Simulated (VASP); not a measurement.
Wanted: the native input for a VASP 6.6.1 run.

```
Task                   : single point
Functional             : PBEsol
Potentials or basis    : VASP PAW PBE potentials, release 64 (Sm, Pd, Al)
Cutoff                 : 520 eV
k mesh                 : 5 × 5 × 5
Occupations            : fermi-dirac, width 0.05 eV
Spin                   : collinear spin, ferromagnetic start
Starting moments       : [5.0, 0.0, 0.0, 0.0, 0.0, 0.0] μB
Further INCAR settings : ALGO = Fast; EDIFF = 1e-06; NBANDS = 36
```

The structure of SmAl3Pd2 lies in POSCAR:

```
SmAl3Pd2
1.0
    5.4131000000      0.0000000000      0.0000000000
   -2.7065500000      4.6878821132      0.0000000000
    0.0000000000      0.0000000000      4.1997100000
Sm Pd Al
1 2 3
Direct
    0.0000000000      0.0000000000      0.0000000000
    0.6666666667      0.3333333333      0.0000000000
    0.3333333333      0.6666666667      0.0000000000
    0.0000000000      0.5000000000      0.5000000000
    0.5000000000      0.5000000000      0.5000000000
    0.5000000000      0.0000000000      0.5000000000
```

One way to write it, as run:

INCAR

```
SYSTEM = SmAl3Pd2
PREC = Accurate
ENCUT = 520
EDIFF = 1E-6
ISMEAR = -1
SIGMA = 0.05
LREAL = .False.
LASPH = .True.
NELM = 100
ALGO = Fast
ISIF = 2
LWAVE = .False.
LCHARG = .True.
ISPIN = 2
MAGMOM = 5 0 0 0 0 0
LORBIT = 11
LMAXMIX = 6
GGA = PS
LELF = .True.
LVHAR = .True.
NBANDS = 36
```

KPOINTS

```
regular mesh
0
Gamma
  5 5 5
  0 0 0
```

Potentials or basis: VASP PAW PBE potentials, release 64 (Sm, Pd, Al).

Launch:

```bash
$ cat potpaw_PBE.64/Sm/POTCAR potpaw_PBE.64/Pd/POTCAR potpaw_PBE.64/Al/POTCAR > POTCAR
$ mpirun -np 1 vasp_std > vasp.out
```

Results of the run:

```json
{"Pressure": "0.0 GPa", "Band gap on the k mesh": "none (metal or under the smearing width)", "Net moment": "5.73 μB per cell", "Site moments": "Sm +5.36; Pd +0.00; Al -0.01 μB", "Valence electrons inside the program's atomic spheres": "Sm 13.53; Pd 9.65; Al 0.80"}
```

Caveat: the magnetic or orbital state may not be the lowest; the PAW data sets were made with another functional, which shifts forces and pressure a little; spin-orbit coupling is left out, which moves the levels of the heavy elements; without U or exact exchange the f levels are misplaced, which can close gaps and shift moments and volumes.

Run time: 7.5 min on 1 thread of AMD EPYC 7R43 64-Core Processor (Zen 3), on a shared host, peak memory 0.3 GiB.
